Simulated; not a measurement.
**ZnSe: forces, levels, charges and fields**

Aim: for ZnSe, a borrowed structure type, volume estimated, find its forces and stress, its levels, and how its atoms share the electrons. The atoms and the cell stay fixed.

Computed, not measured: unnamed code, DFT, PBE, no spin polarisation, plane waves, PAW.

**Measured values to compare with.**

“Alloy Disordering Effects on the Thermal Conductivity and Energy Gap Temperature Dependence of Cd1−xZnxSe Ternary Crystals Grown by the Bridgman Method”, 2023, pmc:10253836 reports, for a bulk crystal of ZnSe at 300 K: band gap 2.695 ± 0.003 eV (an exciton energy, a little under the gap).

The runs below are set against these values where they give the same quantity.

## Step 1: The structure

It takes space group F-43m (No. 216, cubic). Conventional cell: a = 5.686 Å, b = 5.686 Å, c = 5.686 Å, α = 90.00°, β = 90.00°, γ = 90.00°. Around Se (site symmetry -43m) lie 4 Zn at 2.46 Å. Zn (site symmetry -43m) is surrounded by 4 Se at 2.46 Å.

The coordinates stand in the input below.

Its first density is an earlier solution for the same cell, read from a checkpoint.

## Step 2: Self-consistent run

input.yaml

```yaml
crystal:
  lattice:
    - [0.0, 2.84285, 2.84285]
    - [2.84285, 0.0, 2.84285]
    - [2.84285, 2.84285, 0.0]
  atoms:
    - { symbol: Se, position: [0.0, 0.0, 0.0] }
    - { symbol: Zn, position: [0.25, 0.25, 0.25] }
  symmetry: { tolerance: 0.0003 }
kpoints:
  mp_grid: { grid: [8, 8, 8], shift: [0, 0, 0] }
  band_path:
    path:
      - [0.0, 0.0, 0.0]
      - [-0.5, -0.5, 0.0]
      - [-0.375, -0.375, 0.25]
      - [-0.375, 0.0, 0.375]
      - [0.0, 0.0, 0.0]
      - [0.0, 0.0, 0.5]
      - [-0.5, -0.25, 0.25]
      - [-0.5, -0.5, 0.0]
    npoints: 8
magnetization:
  spin_polarized: false
scf:
  occupations: { method: tetrahedron }
  lower_state_search: "off"
  max_iter: 200
hamiltonian:
  pseudopotentials: { kind: paw }
  xc: pbe
basis:
  ecutwfc: 420
  fft_grid_basis: typed
output:
  forces: true
  stress: true
  eigenvalues: true
  bader: true
  populations: true
  elf: true
  write_potential: true
  volumetric_format: npy
  dos:
    e_range: [-12, 8]
    de: 0.05
    projected: { site_lists: { Se: [Se], Zn: [Zn] } }
checkpoint:
  read: saved_state
```

Log (excerpt; [...] marks lines left out):

```text
Warning: output.forces, output.stress, relax.cell or npt_langevin: where a Kohn–Sham band that disperses or a degenerate level is filled in part under the method tetrahedron, the forces or the stress that this run publishes need not agree with its energy (scf.occupations.method in the [...]
Warning: checkpoint.read: basis.xc_grid differs: saved 1, current 2 (points along each axis for each point of the dense box; where the key is left out runs that use forces, runs that use the stress, dielectric runs by a finite field, finite-displacement phonons, runs of [...]
Warning: RAYON_NUM_THREADS=1 ignored (pool sized by the plan → 1); use --threads N
[...]
Pseudopotentials: kind: paw
Pseudopotential: Se, paw, valence charge 16, recommended cutoff 420 eV (normal), Se.paw
Pseudopotential: Zn, paw, valence charge 12, recommended cutoff 420 eV (normal), Zn.paw
Functional definition: PBE
[...]
Crystal: 2 atoms, lattice volume = 45.951 Å³
Basis set: ecut = 420 eV, 893 PW (Γ), exchange–correlation on 54×54×54 points (8 copies of the dense FFT grid, shifted against one another)
Bands: 18, of which v1, the nominal top of the filled ones, is band 14 counted from 1 (13 counted from 0)
Symmetry: 24 space group operations
Space group: F-43m (ITA 216), of the structure as read, at distance tolerance 1.1e-3 Å
k-points: 29 of 512 (time reversal used)
[...]
SCF iter   1: F=—  HF=-8789.530727 eV  |F-HF|=—  |Δ(HF+E_count)|=         —  Δρ=4.70e-4  dr2=9.38e-5  ethr=5.67e-7  ⟨swp⟩=2.8  Hψ=3850  notcnv=0
[...]
SCF iter   5: F=-8789.531135 eV  HF=-8789.531135 eV  |F-HF|=6.16e-8  |Δ(HF+E_count)|=   1.67e-6  Δρ=6.57e-6  dr2=1.65e-8  ethr=3.57e-10  ⟨swp⟩=8.1  Hψ=3720  notcnv=0
[...]
NSCF: frozen V_eff on 57 k-points
SCF converged after 5 iterations
Stability not checked: this state was not tested for a lower state beside it, because cold or Methfessel-Paxton smearing, or corrected tetrahedra, fill the levels in a way that the test cannot read (fill_not_monotonic; see scf.lower_state_search)
Free energy (F): -8789.531135 eV
[...]
E sigma→0 (E₀):  -8789.531135 eV
Fermi energy:    6.647981 eV
[...]
--- Forces (eV/Å), atoms counted from 1 ---
  atom   1  Se     0.00000000     0.00000000     0.00000000
  atom   2  Zn    -0.00000000     0.00000000     0.00000000
[...]
--- Stress (GPa, compression-positive) ---
        1.485380       0.000000      -0.000000
       -0.000000       1.485380       0.000000
       -0.000000       0.000000       1.485380
  P = ⅓ Tr σ = 1.4854 GPa (14.854 kbar)
--- Band table (eV; the first three rows and the last of 29) ---
  k-point 0: bands = ["-40.1827", "-40.1827", "-40.1827", "-40.1784", "-40.1784", "-6.5532", "0.1432", "0.1432", "0.1432", "0.5058", "0.5058", "6.6480", "6.6480", "6.6480", "7.8979", "12.4615", "12.4615", "12.4615"]
[...]
--- Löwdin populations: 2 sites ---
  site symbol       q [e]
     0     Se     17.0374
     1     Zn     10.7668
  spilling = 0.006994 (of n_electrons = 28.000000)
--- Bader charges: 2 sites ---
  site symbol  charge [e]  shift [e]
     0     Se     -0.7439     0.0000
     1     Zn      0.7439     0.0000
  estimated error of the sums over rays = 3.3e-4 e
```

It took 25 s on 1 thread of an x86-64 CPU, shared host; peak memory 0.39 GiB.

## Step 3: How far from equilibrium

All forces vanish by the symmetry of the sites.

Diagonalising the stress gives 1.49, 1.49, 1.49 GPa, so P = 1.49 GPa (positive in compression).

## Step 4: The band path (bands.tsv)

bands.tsv at the labelled points (eV, zero at the valence-band top on the mesh):

| point | band 12 | band 13 | band 14 | band 15 | band 16 | band 17 |
| --- | --- | --- | --- | --- | --- | --- |
| Γ | 0.00 | 0.00 | 0.00 | 1.25 | 5.81 | 5.81 |
| X | -4.71 | -2.15 | -2.15 | 3.01 | 3.47 | 10.66 |
| U | -4.67 | -3.04 | -1.76 | 3.60 | 5.58 | 9.02 |
| K | -4.67 | -3.04 | -1.76 | 3.60 | 5.58 | 9.02 |
| Γ | 0.00 | 0.00 | 0.00 | 1.25 | 5.81 | 5.81 |
| L | -5.16 | -0.85 | -0.85 | 2.53 | 6.39 | 6.39 |
| W | -4.64 | -2.72 | -2.62 | 5.48 | 5.51 | 6.95 |
| X | -4.71 | -2.15 | -2.15 | 3.01 | 3.47 | 10.66 |

The same bands between the corners:

```
distance (1/Å)  band 14  band 15
          0.00     0.00     1.25
          0.28    -0.42     2.68
          0.55    -1.23     3.91
          0.83    -1.90     3.25
          1.11    -2.15     3.01
          1.20    -2.12     3.11
          1.30    -2.05     3.27
          1.40    -1.93     3.42
          1.50    -1.76     3.60
          1.67    -1.88     4.13
          1.83    -2.06     4.97
          2.00    -1.88     4.13
          2.17    -1.76     3.60
          2.47    -1.12     4.10
          2.76    -0.49     3.75
          3.05    -0.11     2.59
          3.34     0.00     1.25
          3.58    -0.15     2.24
          3.82    -0.47     2.72
          4.06    -0.75     2.61
          4.30    -0.85     2.53
          4.50    -1.00     3.16
          4.69    -1.44     4.20
          4.89    -2.06     4.97
          5.08    -2.62     5.48
          5.22    -2.55     4.80
          5.36    -2.40     3.89
          5.50    -2.23     3.25
          5.64    -2.15     3.01
```

## Step 5: States by energy

States per cell by energy window, from dos.tsv and pdos.tsv (tetrahedra; eV from the Fermi level):

```csv
from,to,total,Se p,Zn s,Zn d
-4.5,-4.0,0.53,0.31,0.13,0.06
-4.0,-3.5,0.25,0.14,0.05,0.03
-3.5,-3.0,0.14,0.08,0.03,0.02
-3.0,-2.5,0.63,0.53,0.03,0.04
-2.5,-2.0,0.79,0.69,0.02,0.04
-2.0,-1.5,0.99,0.87,0.02,0.05
-1.5,-1.0,0.96,0.85,0.01,0.06
-1.0,-0.5,0.66,0.59,0.00,0.04
-0.5,0.0,0.19,0.17,0.00,0.01
0.0,0.5,0.00,0.00,0.00,0.00
0.5,1.0,0.00,0.00,0.00,0.00
1.0,1.5,0.00,0.00,0.00,0.00
1.5,2.0,0.00,0.00,0.00,0.00
2.0,2.5,0.02,0.00,0.01,0.00
2.5,3.0,0.10,0.02,0.06,0.00
3.0,3.5,0.36,0.08,0.16,0.00
```

On the mesh the valence top lies at 0.00 eV and the conduction bottom at 1.25 eV on this scale.

## Step 6: Atomic charges

By element, from the tables in the log (a charge is positive for electrons lost): Löwdin charges also hold the electrons that the projection spills.

```
element  atoms  Bader charge (e)  Bader volume (Å³)  Löwdin charge (e)
     Se      1             -0.74               30.5              -1.04
     Zn      1             +0.74               15.4              +1.23
```

Löwdin charges rest on a small set of atomic orbitals that misses 0.7 % of the electrons, so they need not add up to the cell's charge and can differ from Bader's even in sign.

## Step 7: Maps of the fields

Maps in the plane spanned by b and c at height 0.250 along a (axes of the input's cell), one cell: b runs left to right (12 points from zero), c bottom to top (12 points), 60° apart. Near the nuclei they are pseudo-fields.

Valence density. Values in e/Å³, 12 rows by 12 columns:
```
 0.71  0.48  0.28  0.18  0.16  0.16  0.16  0.18  0.28  0.48  0.71  0.88
 0.71  0.52  0.30  0.16  0.10  0.07  0.07  0.10  0.16  0.30  0.52  0.71
 0.56  0.48  0.30  0.16  0.08  0.05  0.04  0.05  0.08  0.16  0.30  0.48
 0.38  0.38  0.28  0.16  0.08  0.04  0.03  0.03  0.04  0.08  0.16  0.28
 0.28  0.33  0.28  0.18  0.10  0.05  0.03  0.02  0.03  0.05  0.10  0.18
 0.32  0.52  0.52  0.32  0.16  0.07  0.04  0.03  0.03  0.04  0.07  0.16
 0.47  1.31  2.28  1.31  0.47  0.16  0.07  0.05  0.04  0.05  0.07  0.16
 0.47  2.30 13.90 13.90  2.30  0.47  0.16  0.10  0.08  0.08  0.10  0.16
 0.32  1.30 14.10 45.80 13.90  1.31  0.32  0.18  0.16  0.16  0.16  0.18
 0.28  0.52  2.28 14.10 13.90  2.28  0.52  0.28  0.28  0.30  0.30  0.28
 0.38  0.33  0.52  1.30  2.30  1.31  0.52  0.33  0.38  0.48  0.52  0.48
 0.56  0.38  0.28  0.32  0.47  0.47  0.32  0.28  0.38  0.56  0.71  0.71
```

ELF. Ten even steps from '0' (0.00) to '9' (0.78):
```
998422248999
999621126999
999731013799
998631001368
444421000124
222221000012
210122111112
200002223322
210001246764
420000248998
942101249999
994222249999
```

Atoms within 0.2 Å of the plane, in fractions of b and c: Zn at (0.25, 0.25).

At the density minimum on some short contacts:

| contact | length (Å) | minimum at (fraction) | density (e/Å³) | ELF |
| --- | --- | --- | --- | --- |
| Se1–Zn2 | 2.462 | 0.55 | 0.421 | 0.36 |

```
fraction  Se1–Zn2
     0.2     6.26
     0.3     1.43
     0.4    0.694
     0.5    0.458
     0.6    0.448
     0.7    0.937
     0.8     4.36
```

(Smooth valence density in e/Å³ at fractions of each contact.)

## Step 8: Summary of results

| quantity | value |
| --- | --- |
| largest force | 0.000 eV/Å |
| pressure | 1.5 GPa |
| formation energy (elements from separate runs) | -0.71 eV/atom |
| gap (mesh and path) | 1.25 eV, direct |
| Bader charges | Se -0.74, Zn +0.74 e |

**Reading.** It is gapped: 1.25 eV, direct at the points sampled. A semilocal functional usually gives too small a gap. Set against separate runs on the elements (Se trigonal (grey) selenium, Zn hcp), it forms at -0.71 eV per atom, so it holds against falling apart into elements. By Bader's partition Zn gives up most (+0.74 e) and Se takes most (-0.74 e). At 1.5 GPa the cell is compressed and would expand.

Measured gap of ZnSe: 2.695 eV (an exciton energy, a little under the gap; 300 K; “Alloy Disordering Effects on the Thermal Conductivity and Energy Gap Temperature Dependence of Cd1−xZnxSe Ternary Crystals Grown by the Bridgman Method”, 2023, pmc:10253836). This calculation gives 1.25 eV (-53.6 %). So large a miss can be the level of theory's own, or it may mean another phase, state or a wrong row. The calculation is for zero temperature, without spin-orbit coupling, at a pressure of 1.5 GPa, and reads a Kohn-Sham gap on the points sampled.

Caveats: empty levels are not fully converged; forces and stress under tetrahedra may miss the slope of the energy.
